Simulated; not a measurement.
All cells below were computed with PBEsol (plane-wave PAW, no spin polarisation, atoms fixed as given).

Problem. Rank them by band gap on the k mesh, smallest first (a metal counts as zero).
A.
PbI2 (420 eV, 7×7×4 mesh on the cell that ran, as a rule the primitive one, cold 0.0243 eV)
```
Pb I
1.0
     4.58527    0.00000    0.00000
    -2.29263    3.97096    0.00000
     0.00000    0.00000    7.02336
Pb I
1 2
Direct
  0.00000 0.00000 0.00000
  0.33333 0.66667 0.26500
  0.66667 0.33333 0.73500
```
B.
LaGaO3 (420 eV, 6×6×6 mesh on the cell that ran, as a rule the primitive one, fermi-dirac 0.1 eV)
Space group R-3c:H (No. 167). a = 5.538 Å, b = 5.538 Å, c = 13.421 Å, α = 90.00°, β = 90.00°, γ = 120.00°
```json
{"atom": "Ga", "site": "6b", "symmetry": "-3.", "x": "0.0000", "y": "0.0000", "z": "0.0000"}
{"atom": "O", "site": "18e", "symmetry": ".2", "x": "0.5548", "y": "0.0000", "z": "0.2500"}
{"atom": "La", "site": "6a", "symmetry": "32", "x": "0.3333", "y": "0.6667", "z": "0.9167"}
```
C.
CdH2 (420 eV, 12×12×12 mesh on the cell that ran, as a rule the primitive one, gaussian 0.2915 eV)
```
Cd H
1.0
     0.00000    2.46331    2.46331
     2.46331    0.00000    2.46331
     2.46331    2.46331    0.00000
Cd H
1 2
Direct
  0.00000 0.00000 0.00000
  0.25000 0.25000 0.25000
  0.75000 0.75000 0.75000
```

Solution. C (metal), A (2.14 eV), B (3.58 eV).

Origins: LaGaO3, a database entry at a rescaled volume; PbI2, a database entry at a rescaled volume; CdH2, a known structure type with other elements, at an estimated volume. Caveats for one or more cells: no spin-orbit coupling, which can shift this gap by tenths of an eV; wide smearing.

Cost: 3 timed runs behind this (inputs of 3 to 10 atoms) took 17 to 98 s of wall time each, on one thread (processor not recorded). The program was a development build.
